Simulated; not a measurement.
Set up this calculation, as the native input.

| Quantity | Value |
| --- | --- |
| Task | relaxation of cell and atoms |
| Functional | PBEsol |
| Potentials or basis | built-in PAW |
| Cutoff | 420 eV (not typed: the program's choice for these potentials) |
| k mesh | 11 × 11 × 6 |
| Occupations | fermi-dirac, width 0.05 eV |
| Spin | no spin polarisation |
| Target pressure | 30 GPa |
| Target pressure (GPa) | 30 |

Crystal: Au.

```
Au
1.0
     2.90000    0.00000    0.00000
    -1.45000    2.51147    0.00000
     0.00000    0.00000    4.88000
Au
2
Direct
  0.66667 0.33333 0.25000
  0.33333 0.66667 0.75000
```

This isn't the form of Au at room conditions, which is fcc.

One way to write it, as run:

input.yaml

```yaml
crystal:
  lattice:
    - [2.9, 0.0, 0.0]
    - [-1.45, 2.511473671, 0.0]
    - [0.0, 0.0, 4.88]
  atoms:
    - { symbol: Au, position: [0.6666666667, 0.3333333333, 0.25] }
    - { symbol: Au, position: [0.3333333333, 0.6666666667, 0.75] }
hamiltonian:
  xc: pbesol
  pseudopotentials: { kind: paw }
kpoints:
  mp_grid: { grid: [11, 11, 6] }
scf:
  occupations: { method: fermi_dirac, width: 0.05 }
output:
  forces: true
  stress: true
  eigenvalues: true
  write_density: true
  write_potential: true
  elf: true
  volumetric_format: npy
relax:
  f_tol: 0.01
  max_steps: 40
  cell: { stress_tol: 0.05, p_target: 30.0 }
```

Potentials or basis: built-in PAW.

The run is started by

```sh
$ dft run input.yaml --threads 2 --pin off --max-ram 5632MiB --backend cpu --events-out ev --progress --plain --runs-dir out
```

It gave:

```
Relaxed volume                                         : 15.06 Å³/atom
Relaxed cell                                           : a = 2.759 Å, b = 2.759 Å, c = 4.571 Å, α = 90.00°, β = 90.00°, γ = 120.00°
Space group after relaxing (to 0.05 Å)                 : P6_3/mmc (No. 194)
Energy change on relaxing (the enthalpy is what falls) : +143.6 meV/atom
Ionic steps                                            : 6
Pressure after relaxing                                : 30.0 GPa
Band gap on the k mesh                                 : none (metal or under the smearing width)
```

Caveat: the volume moved by over 15 %; the plane-wave basis is chosen anew once the cell has moved, so the energies of steps on either side of that aren't comparable; the PAW data sets come from PBE, with cores solved anew for the run's functional, which leaves a small shift of forces and pressure.

Wall time 8.6 s on 2 threads of Arm Neoverse V2, on a shared host, peak memory 0.33 GiB.
